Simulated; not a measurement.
# AlIr (Pm-3m): a series of runs

One crystal, AlIr, is run at these levels: RPBE; tasks: single point, equation of state.

All numbers are computed with an electronic-structure code; they aren't measurements. Logs are shortened: lines on timing, memory, paths and dates and some standing lists are left out, and cuts for length are marked.

## 1. The structure

The structure is cubic, space group Pm-3m (No. 221). Conventional cell: a = 2.995 Å, b = 2.995 Å, c = 2.995 Å, α = 90.00°, β = 90.00°, γ = 90.00°. Ir (site symmetry m-3m) has 8 Al at 2.59 Å as nearest neighbours. Al (site symmetry m-3m) is surrounded by 8 Ir at 2.59 Å.

The cell comes from a database or a generator and needn't be the stable form of this composition.

## 2. Single point, RPBE, 12.62 Å³/atom (volume scaled by 0.94)

File input.yaml:

```yaml
crystal:
  lattice:
    - [2.9334243328, 0.0, 0.0]
    - [0.0, 2.9334243328, 0.0]
    - [0.0, 0.0, 2.9334243328]
  atoms:
    - { symbol: Ir, position: [0.5, 0.5, 0.5] }
    - { symbol: Al, position: [0.0, 0.0, 0.0] }
hamiltonian:
  xc: rpbe
  pseudopotentials: { kind: paw }
kpoints:
  mp_grid: { grid: [9, 9, 9] }
scf:
  occupations: { method: fermi_dirac, width: 0.05 }
output:
  forces: true
  stress: true
  eigenvalues: true
```

Potentials or basis: built-in PAW.

Started as:

```
$ dft run input.yaml --threads 2 --pin off --max-ram 5632MiB --backend cpu --events-out ev --progress --plain --runs-dir out
```

Standard output:

```text
Warning: RAYON_NUM_THREADS=2 ignored (pool sized by the plan → 2); use --threads N
Engine: dft, x86_64-unknown-linux-gnu
Pseudopotentials: kind: paw
Pseudopotential: Ir, paw, valence charge 17, recommended cutoff 420 eV (normal), Ir.paw
Pseudopotential: Al, paw, valence charge 3, recommended cutoff 420 eV (normal), Al.paw
Functional definition: RPBE
  parameter kappa = 0.804
  parameter beta = 0.06672455060314922
  exchange = rpbe_x(kappa = kappa, mu = beta*pi^2/3)
  correlation = pbe_c(beta = beta)
Crystal: 2 atoms, lattice volume = 25.242 Å³
Basis set: ecut = 420 eV, 485 PW (Γ), exchange–correlation on 40×40×40 points (8 copies of the dense FFT grid, shifted against one another)
Bands: 14, of which v1, the nominal top of the filled ones, is band 10 counted from 1 (9 counted from 0)
Symmetry: 48 space group operations
Space group: Pm-3m (ITA 221), of the structure as read, at distance tolerance 2.9e-5 Å
k-points: 35 of 729
Non-local potential: Ir, projectors of the file, l = 0: 3, l = 1: 2, l = 2: 2, l = 3: 1
Non-local potential: Al, projectors of the file, l = 0: 2, l = 1: 2, l = 2: 1
PAW form: soft (Blöchl's): semilocal exchange-correlation on the pseudo side does not see the compensation charge
PAW frozen core: Ir, regenerated for the run's functional, and the local potential with it (the file was generated under x = pbe(κ = 0.804, μ = 0.2195149727645171), c = pbe(β = 0.06672455060314922))
PAW frozen core: Al, regenerated for the run's functional, and the local potential with it (the file was generated under x = pbe(κ = 0.804, μ = 0.2195149727645171), c = pbe(β = 0.06672455060314922))
PAW one-centre angular grid: Ir, 590 points (default); XC on 64 Gauss nodes
PAW one-centre angular grid: Al, 110 points (default); XC on 64 Gauss nodes
Initial density: superposition of atomic densities (neutral atoms: chi_scale 0, normalization atom), corrected by the library's trained network
Initial wavefunctions: pseudopotential atomic-orbital guess
Functional: x = rpbe, c = pbe(β = 0.06672455060314922)
SCF iter   1: F=—  HF=-12490.843521 eV  |F-HF|=—  |Δ(HF+E_count)|=         —  Δρ=3.94e-3  dr2=2.75e-3  ethr=1.77e-3  ⟨swp⟩=4.9  Hψ=2372  notcnv=0
preconditioner: auto → none  [insulator: Δε(μ)=0.149 eV  Ē_g=10.281 eV  σ=0.050 eV  W_gap=0.54  n_scr=6 (ndim 8)  ℏωp=25.6 eV  f_vac=0.000  D(μ)=0.32/eV (n_scr^D=0)  ε∞_Penn≈7.2]
SCF iter   2: F=—  HF=-12490.843139 eV  |F-HF|=—  |Δ(HF+E_count)|=   3.82e-4  Δρ=1.96e-3  dr2=5.18e-4  ethr=1.38e-5  ⟨swp⟩=1.9  Hψ=870  notcnv=0
SCF iter   3: F=—  HF=-12490.843031 eV  |F-HF|=—  |Δ(HF+E_count)|=   1.08e-4  Δρ=1.38e-4  dr2=1.23e-6  ethr=2.59e-6  ⟨swp⟩=2.2  Hψ=636  notcnv=0
SCF iter   4: F=—  HF=-12490.842957 eV  |F-HF|=—  |Δ(HF+E_count)|=   7.43e-5  Δρ=2.48e-5  dr2=6.47e-8  ethr=6.17e-9  ⟨swp⟩=2.2  Hψ=743  notcnv=0
iter 5 did not close the SCF: its close was put off for the readings that it lacked (scf_convergence_deferred on its scf_iter line)
SCF iter   5: F=-12490.842957 eV  HF=-12490.842957 eV  |F-HF|=1.22e-10  |Δ(HF+E_count)|=   3.11e-8  Δρ=3.43e-6  dr2=1.20e-9  ethr=3.24e-10  ⟨swp⟩=2.5  Hψ=757  notcnv=0
SCF iter   6: F=-12490.842957 eV  HF=-12490.842957 eV  |F-HF|=0.00e0  |Δ(HF+E_count)|=  3.69e-10  Δρ=4.20e-7  dr2=1.80e-11  ethr=6.01e-12  ⟨swp⟩=1.3  Hψ=1535  notcnv=0
SCF 1 converged in 6 iterations: F = -12490.842957 eV  dr2 = 1.80e-11
SCF converged after 6 iterations
Free energy (F): -12490.842957 eV
Harris-Foulkes:  -12490.842957 eV  (|F-HF|=0.00e0)
Internal energy: -12490.840262 eV  (E = F + TS)
E sigma→0 (E₀):  -12490.841609 eV
Entropy (-TS):   -0.002695 eV (-1.348 meV/atom)
Fermi energy:    20.519184 eV
--- Per-component energies (eV) ---
  E_band       = -134.916017
  E_kinetic    = 656.300202
  E_local      = -1562.836909  (includes V_loc(G=0)·N_el)
  E_nonlocal   = 81.619096
  E_hartree    = 629.965845
  E_xc         = -312.195255
  E_vxc        = -334.400980  (∫ρ·V_xc dr)
  E_paw        = -9707.641424  (= ΣΔE_a)
  E_vpaw       = -235.529332  (= ΣTr[D̂ρ^β])
  E_aug_tail   = 0.000066  (compensation charges beyond the density's cutoff)
  E_ewald      = -2276.003099
  E_core_change = -0.048783  (= ΣΔE_core)
  E_smearing   = -0.002695  (= −TS)
  E_closure    = -0.000000  (closes the sum)
  Σ components = -12490.842957   (vs F -12490.842957, Δ=0.00e0)
--- Forces (eV/Å), atoms counted from 1 ---
  atom   1  Ir     0.00000000     0.00000000     0.00000000
  atom   2  Al    -0.00000000    -0.00000000    -0.00000000
  max |Σ_I F_I| component: 1.43e-29 eV/Å
--- Stress (GPa, compression-positive) ---
       26.742306      -0.000000       0.000000
        0.000000      26.742306       0.000000
        0.000000       0.000000      26.742306
  P = ⅓ Tr σ = 26.7423 GPa (267.423 kbar)
--- Band table (eV; the first three rows and the last of 35) ---
  k-point 0: bands = ["-72.3243", "-29.2130", "-29.2130", "-29.2130", "7.6894", "14.1668", "14.1668", "18.6054", "18.6054", "18.6054", "24.9559", "24.9559", "24.9559", "30.6193"]
  k-point 1: bands = ["-72.3234", "-29.2368", "-29.2111", "-29.2111", "7.9524", "14.2553", "14.2780", "18.2668", "18.2668", "18.6408", "23.8580", "25.4770", "25.4770", "29.8920"]
  k-point 2: bands = ["-72.3211", "-29.2968", "-29.2062", "-29.2062", "8.7049", "14.4409", "14.4920", "17.5609", "17.5609", "18.7320", "22.0995", "26.7188", "26.7188", "28.4172"]
  k-point 34: bands = ["-72.3023", "-29.3664", "-29.3661", "-29.3661", "13.1498", "13.3551", "13.3551", "19.8239", "19.8239", "21.2608", "22.2633", "23.0985", "23.0985", "28.1750"]
```

Run time: 0.65 s. Hardware: 2 threads of Intel Xeon at 2.70GHz, shared host; peak memory 0.3 GiB.

Results:

```
Free energy            : -12490.8430 eV
Pressure               : 26.7 GPa
Band gap on the k mesh : none (metal or under the smearing width)
```

Caveat: the PAW data sets come from PBE, with cores solved anew for the run's functional, which leaves a small shift of forces and pressure.

## 3. Single point, RPBE, 12.89 Å³/atom (volume scaled by 0.96)

input.yaml: that of step 2 with these lines changed.

```diff
@@ -2,5 +2,5 @@
   lattice:
-    - [2.9334243328, 0.0, 0.0]
-    - [0.0, 2.9334243328, 0.0]
-    - [0.0, 0.0, 2.9334243328]
+    - [2.9540829313, 0.0, 0.0]
+    - [0.0, 2.9540829313, 0.0]
+    - [0.0, 0.0, 2.9540829313]
   atoms:
```

Potentials or basis: built-in PAW.

Started as:

```
$ dft run input.yaml --threads 2 --pin off --max-ram 5632MiB --backend cpu --events-out ev --progress --plain --runs-dir out
```

It took 0.64 s on 2 threads of Intel Xeon at 2.70GHz, shared host; peak memory 0.3 GiB.

The run converged. Its results:

```yaml
Free_energy: -12490.9211 eV
Pressure: 20.0 GPa
Band_gap_on_the_k_mesh: none (metal or under the smearing width)
```

Caveat: the PAW data sets come from PBE, with cores solved anew for the run's functional, which leaves a small shift of forces and pressure.

## 4. Single point, RPBE, 13.16 Å³/atom (volume scaled by 0.98)

input.yaml: that of step 3 with these lines changed.

```diff
@@ -2,5 +2,5 @@
   lattice:
-    - [2.9540829313, 0.0, 0.0]
-    - [0.0, 2.9540829313, 0.0]
-    - [0.0, 0.0, 2.9540829313]
+    - [2.9744565609, 0.0, 0.0]
+    - [0.0, 2.9744565609, 0.0]
+    - [0.0, 0.0, 2.9744565609]
   atoms:
@@ -19 +19,5 @@
   eigenvalues: true
+  write_density: true
+  write_potential: true
+  elf: true
+  volumetric_format: npy
```

Started as:

```
$ dft run input.yaml --threads 2 --pin off --max-ram 5632MiB --backend cpu --events-out ev --progress --plain --runs-dir out
```

Run time: 0.81 s. Hardware: 2 threads of Intel Xeon at 2.70GHz, shared host; peak memory 0.31 GiB.

It converged, with:

```yaml
Free_energy: -12490.9777 eV
Pressure: 13.9 GPa
Band_gap_on_the_k_mesh: none (metal or under the smearing width)
```

Caveat: the PAW data sets come from PBE, with cores solved anew for the run's functional, which leaves a small shift of forces and pressure.

## 5. Single point, RPBE, 13.43 Å³/atom

File input.yaml:

```yaml
crystal:
  lattice:
    - [2.99455485, 0.0, 0.0]
    - [0.0, 2.99455485, 0.0]
    - [0.0, 0.0, 2.99455485]
  atoms:
    - { symbol: Ir, position: [0.5, 0.5, 0.5] }
    - { symbol: Al, position: [0.0, 0.0, 0.0] }
hamiltonian:
  xc: rpbe
  pseudopotentials: { kind: paw }
kpoints:
  mp_grid: { grid: [9, 9, 9] }
scf:
  occupations: { method: fermi_dirac, width: 0.05 }
output:
  forces: true
  stress: true
  eigenvalues: true
```

Started as:

```
$ dft run input.yaml --threads 2 --pin off --max-ram 5632MiB --backend cpu --events-out ev --progress --plain --runs-dir out
```

Run time: 0.69 s. Hardware: 2 threads of Intel Xeon at 2.70GHz, shared host; peak memory 0.31 GiB.

Results (log left out):

```yaml
Free_energy: -12491.0151 eV
Pressure: 8.5 GPa
Band_gap_on_the_k_mesh: none (metal or under the smearing width)
```

Caveat: the PAW data sets come from PBE, with cores solved anew for the run's functional, which leaves a small shift of forces and pressure.

## 6. Single point, RPBE, 13.70 Å³/atom (volume scaled by 1.02)

input.yaml: that of step 5 with these lines changed.

```diff
@@ -2,5 +2,5 @@
   lattice:
-    - [2.99455485, 0.0, 0.0]
-    - [0.0, 2.99455485, 0.0]
-    - [0.0, 0.0, 2.99455485]
+    - [3.014386917, 0.0, 0.0]
+    - [0.0, 3.014386917, 0.0]
+    - [0.0, 0.0, 3.014386917]
   atoms:
```

Potentials or basis: built-in PAW.

Started as:

```
$ dft run input.yaml --threads 2 --pin off --max-ram 5632MiB --backend cpu --events-out ev --progress --plain --runs-dir out
```

Run time: 0.68 s. Hardware: 2 threads of Intel Xeon at 2.70GHz, shared host; peak memory 0.31 GiB.

It converged, with:

| Property | Result |
| --- | --- |
| Free energy | -12491.0353 eV |
| Pressure | 3.6 GPa |
| Band gap on the k mesh | none (metal or under the smearing width) |

Caveat: the PAW data sets come from PBE, with cores solved anew for the run's functional, which leaves a small shift of forces and pressure.

## 7. Single point, RPBE, 13.96 Å³/atom (volume scaled by 1.04)

input.yaml: that of step 6 with these lines changed.

```diff
@@ -2,5 +2,5 @@
   lattice:
-    - [3.014386917, 0.0, 0.0]
-    - [0.0, 3.014386917, 0.0]
-    - [0.0, 0.0, 3.014386917]
+    - [3.0339614065, 0.0, 0.0]
+    - [0.0, 3.0339614065, 0.0]
+    - [0.0, 0.0, 3.0339614065]
   atoms:
@@ -19 +19,5 @@
   eigenvalues: true
+  write_density: true
+  write_potential: true
+  elf: true
+  volumetric_format: npy
```

Started as:

```
$ dft run input.yaml --threads 2 --pin off --max-ram 5632MiB --backend cpu --events-out ev --progress --plain --runs-dir out
```

Run time: 0.95 s. Hardware: 2 threads of Intel Xeon at 2.70GHz, shared host; peak memory 0.32 GiB.

Results (log left out):

| Property | Result |
| --- | --- |
| Free energy | -12491.0399 eV |
| Pressure | -0.8 GPa |
| Band gap on the k mesh | none (metal or under the smearing width) |

Caveat: the PAW data sets come from PBE, with cores solved anew for the run's functional, which leaves a small shift of forces and pressure.

## 8. Single point, RPBE, 14.23 Å³/atom (volume scaled by 1.06)

input.yaml: that of step 7 with these lines changed.

```diff
@@ -2,5 +2,5 @@
   lattice:
-    - [3.0339614065, 0.0, 0.0]
-    - [0.0, 3.0339614065, 0.0]
-    - [0.0, 0.0, 3.0339614065]
+    - [3.0532865225, 0.0, 0.0]
+    - [0.0, 3.0532865225, 0.0]
+    - [0.0, 0.0, 3.0532865225]
   atoms:
```

Started as:

```
$ dft run input.yaml --threads 2 --pin off --max-ram 5632MiB --backend cpu --events-out ev --progress --plain --runs-dir out
```

It took 0.88 s on 2 threads of Intel Xeon at 2.70GHz, shared host; peak memory 0.32 GiB.

The run converged. Its results:

| Property | Result |
| --- | --- |
| Free energy | -12491.0307 eV |
| Pressure | -4.7 GPa |
| Band gap on the k mesh | none (metal or under the smearing width) |

Caveat: the PAW data sets come from PBE, with cores solved anew for the run's functional, which leaves a small shift of forces and pressure.

## 9. Equation of state, RPBE

Potentials or basis: built-in PAW.

This step only gathers the single runs of the series.

What came out:

```yaml
Equilibrium_volume: 13.92 Å³/atom
Bulk_modulus: 219 GPa
Pressure_derivative_of_the_bulk_modulus: 4.6
```

Energy against volume, from the lowest point:
```csv
volume (Å³/atom),energy (meV/atom)
12.621,98.49
12.890,59.44
13.158,31.11
13.427,12.41
13.695,2.33
13.964,0.00
14.232,4.61
```

Caveat: the potentials were made for another functional, which shifts forces and pressure. Spin-orbit coupling is left out, which matters for the levels of Ir.
